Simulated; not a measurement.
**La2Sb with basis.ecutwfc, scf.n_extra_bands, hamiltonian.hubbard changed**

Level of theory: PBE, no spin polarisation, scalar-relativistic; plane waves to 420 eV (PAW set soft_2), k-mesh 3×3×3. These are the settings of the reference run.

Cell:

```
cell
1.0
     9.3128   -4.6564    0.0000
     4.6564    9.3128    0.0000
    -6.9846   -2.3282    9.1184
La Sb
20 10
Direct
  0.7000 0.6000 0.0000
  0.1000 0.8000 0.0000
  0.5000 0.0000 0.0000
  0.9000 0.2000 0.0000
  0.3000 0.4000 0.0000
  0.4000 0.7000 0.0000
  0.8000 0.9000 0.0000
  0.2000 0.1000 0.0000
  0.6000 0.3000 0.0000
  0.0000 0.5000 0.0000
  0.9210 0.1210 0.6420
  0.3210 0.3210 0.6420
  0.7210 0.5210 0.6420
  0.1210 0.7210 0.6420
  0.5210 0.9210 0.6420
  0.2790 0.4790 0.3580
  0.6790 0.6790 0.3580
  0.0790 0.8790 0.3580
  0.4790 0.0790 0.3580
  0.8790 0.2790 0.3580
  0.7378 0.9378 0.2756
  0.1378 0.1378 0.2756
  0.5378 0.3378 0.2756
  0.9378 0.5378 0.2756
  0.3378 0.7378 0.2756
  0.4622 0.6622 0.7244
  0.8622 0.8622 0.7244
  0.2622 0.0622 0.7244
  0.6622 0.2622 0.7244
  0.0622 0.4622 0.7244
```

The reference run of this cell is solved again as a single point with these keys changed:

| key | reference run | changed run |
| --- | --- | --- |
| basis.ecutwfc | 420 | 550 eV |
| scf.n_extra_bands | not typed | 8 |
| hamiltonian.hubbard | not typed | {sites: [{species: La, l: f, u_eff: 5.0}], double_counting: fll} |

Task: Does this change matter?

Result: 

```
            quantity  reference run  changed run
      pressure (GPa)           -0.1          1.2
largest force (eV/Å)           0.02         0.10
gap on the mesh (eV)           0.00         0.00
```

The Hamiltonian isn't the same, so energies aren't compared. It took 10 iterations.

Caveats: a single point, atoms not relaxed again; a change of U can also leave the f or d shell in another state.

Cost: 3 timed runs behind this (inputs of 6 to 30 atoms) needed 10 to 20 s of wall time each, on 8 threads of Intel Xeon 6975P-C (Granite Rapids). Among them: PBE single point (30 atoms), 10 s; PBE cell relaxation (6 atoms), 20 s. Launch command: `dft run input.yaml --threads 8 --pin off --max-ram 14336MiB --backend cpu --events-out ev --progress --plain --runs-dir out`. The times give a sense of scale, and aren't a controlled comparison. The hosts were shared, so the times are rough. The program was a development build.
